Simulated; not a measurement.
Input and command of a calculation (plane waves; scalar-relativistic PAW potentials unless the input names others):

```yaml
crystal:
  lattice:
    - [0.0, 2.3765575, 2.3885]
    - [2.4004425, 0.0, 2.3885]
    - [2.4004425, 2.3765575, 0.0]
  atoms:
    - { symbol: B, position: [0.0, 0.0, 0.0] }
    - { symbol: As, position: [0.75, 0.75, 0.75] }
basis:
  ecutwfc: 420
kpoints:
  mp_grid: { grid: [10, 10, 10] }
hamiltonian:
  xc: pbe
scf:
  occupations: { method: fixed }
  max_iter: 60
output:
  forces: true
  eigenvalues: true
  stress: true
```

```bash
dft run input.yaml --threads 1 --pin off --max-ram 2560MiB --backend cpu --events-out ev --progress --plain --runs-dir out
```

Abridged log:
```
Pseudopotentials: kind: paw
Pseudopotential: B, paw, valence charge 3, recommended cutoff 420 eV (normal)
Pseudopotential: As, paw, valence charge 15, recommended cutoff 420 eV (normal)
Functional definition: PBE
Crystal: 2 atoms, lattice volume = 27.252 Å³
Basis set: ecut = 420 eV, 533 PW (Γ), exchange–correlation on 48×48×48 points (8 copies of the dense FFT grid, shifted against one another)
Bands: 13, of which v1, the nominal top of the filled ones, is band 9 counted from 1 (8 counted from 0)
Symmetry: 4 space group operations
Space group: F222 (ITA 22), of the structure as read, at distance tolerance 3.0e-5 Å
k-points: 171 of 1000 (time reversal used)
Initial density: superposition of atomic densities (neutral atoms: chi_scale 0, normalization atom), corrected by the library's trained network
Initial wavefunctions: pseudopotential atomic-orbital guess
Functional: x = pbe(κ = 0.804, μ = 0.21951497), c = pbe(β = 0.06672455)
SCF iter   1: F=—  HF=-5012.099325 eV  |F-HF|=—  |Δ(HF+E_count)|=         —  Δρ=8.07e-4  dr2=1.07e-4  ethr=1.77e-3  ⟨swp⟩=4.4  Hψ=11202  notcnv=0  defer=260
SCF iter   2: F=—  HF=-5012.099325 eV  |F-HF|=—  |Δ(HF+E_count)|=   1.85e-7  Δρ=4.42e-4  dr2=3.26e-5  ethr=5.96e-7  ⟨swp⟩=2.8  Hψ=5321  notcnv=0  defer=340
SCF iter   3: F=—  HF=-5012.099350 eV  |F-HF|=—  |Δ(HF+E_count)|=   2.57e-5  Δρ=2.42e-4  dr2=5.30e-6  ethr=1.81e-7  ⟨swp⟩=2.0  Hψ=3588  notcnv=0  defer=65
SCF iter   4: F=—  HF=-5012.099374 eV  |F-HF|=—  |Δ(HF+E_count)|=   2.38e-5  Δρ=4.97e-5  dr2=7.96e-7  ethr=2.94e-8  ⟨swp⟩=2.4  Hψ=3750  notcnv=0  defer=335
SCF iter   5: F=-5012.099374 eV  HF=-5012.099374 eV  |F-HF|=8.33e-9  |Δ(HF+E_count)|=   2.83e-8  Δρ=8.43e-6  dr2=2.59e-8  ethr=4.42e-9  ⟨swp⟩=2.0  Hψ=3761  notcnv=0  defer=335
SCF iter   6: F=-5012.099374 eV  HF=-5012.099374 eV  |F-HF|=3.95e-9  |Δ(HF+E_count)|=   4.21e-9  Δρ=3.68e-6  dr2=3.42e-9  ethr=1.44e-10  ⟨swp⟩=4.1  Hψ=9885  notcnv=0
SCF 1 converged in 6 iterations: F = -5012.099374 eV  dr2 = 3.42e-9
SCF converged after 6 iterations
Free energy (F): -5012.099374 eV
Harris-Foulkes:  -5012.099374 eV  (|F-HF|=3.95e-9)
Internal energy: -5012.099374 eV  (E = F + TS)
E sigma→0 (E₀):  -5012.099374 eV
Fermi energy:    11.174547 eV
--- Forces (eV/Å), atoms counted from 1 ---
  atom   1  B      0.00000000     0.00000000     0.00000000
  atom   2  As     0.00000000     0.00000000     0.00000000
--- Stress (GPa, compression-positive) ---
        1.729552       0.000000       0.000000
        0.000000       3.801004       0.000000
        0.000000       0.000000       2.786159
  P = ⅓ Tr σ = 2.7722 GPa (27.722 kbar)
```

One setting here is unusual or wrong in general: fixed occupations typed without regard to the gap (scf.occupations: {"method": "gaussian", "width": 0.05} → {"method": "fixed"}). For this cell it did little harm to the result: the run converged in 6 SCF iterations (reference: 6) with an energy at zero smearing within 0.01 meV/atom of the reference's, pressure 2.77 GPa, largest force 0.000 eV/Å, gap on the mesh 1.07 eV. A reference run from the same start on usual settings converged with pressure 2.77 GPa, largest force 0.000 eV/Å, gap on the mesh 1.07 eV.

Time: 8.7 s on 1 thread of AMD EPYC (Zen 3), on a shared host, peak memory 0.37 GiB.